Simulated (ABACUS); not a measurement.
# RuN under changes of volume

One of the cells (11.886 Å³/atom); the others are scaled copies at fixed shape and fractional positions:

```xyz
2
Lattice="0.0000 2.2821 2.2821 2.2821 0.0000 2.2821 2.2821 2.2821 0.0000" Properties=species:S:1:pos:R:3 pbc="T T T"
Ru    0.0000    0.0000    0.0000
N     1.1411    1.1411    1.1411
```

The cell comes from a database or a generator and needn't be the stable form of this composition.

* Program: ABACUS 3.10.1
* Functional: PBEsol
* Potentials or basis: PseudoDojo NC SR 0.4.1 PBEsol standard
* Cutoff: 1143 eV
* Density cutoff: 4572 eV
* Basis: plane waves
* k mesh: 10 × 10 × 10
* Occupations: fermi-dirac, width 0.05 eV
* Spin: no spin polarisation

```tsv
volume (Å³/atom)	energy over the lowest point (meV/atom)	pressure (GPa)
11.173	5.03	6.6
11.410	0.00	0.2
11.648	3.97	-5.6
11.886	?	?
12.123	35.07	-15.1
12.361	60.53	-19.2
12.599	91.63	-22.7
```

Question: What does the run at 11.886 Å³/atom give?

Answer: Energy over the lowest point 15.95 meV/atom; pressure -10.6 GPa.

Worked out: A Birch-Murnaghan fit of order 3 (a polynomial in V^(-2/3)) to the other rows has its minimum at 11.42 Å³/atom with B0 = V·E''(V) = 291 GPa and B' = 4.7. It gives 16.00 meV/atom at 11.886 Å³/atom, against the run's 15.95, and -dE/dV = -10.6 GPa, against -10.6.

Energies are extrapolated to zero smearing.

Timing: 7 timed runs behind this (PBEsol equation of state; inputs of 2 atoms) took 5.3 to 9 s of wall time each (median 5.9 s), on 4 MPI ranks of Intel Xeon Platinum 8559C (Emerald Rapids). Launch command: `OMP_NUM_THREADS=1 mpirun -np 4 abacus > log`. The hosts were shared with other jobs.
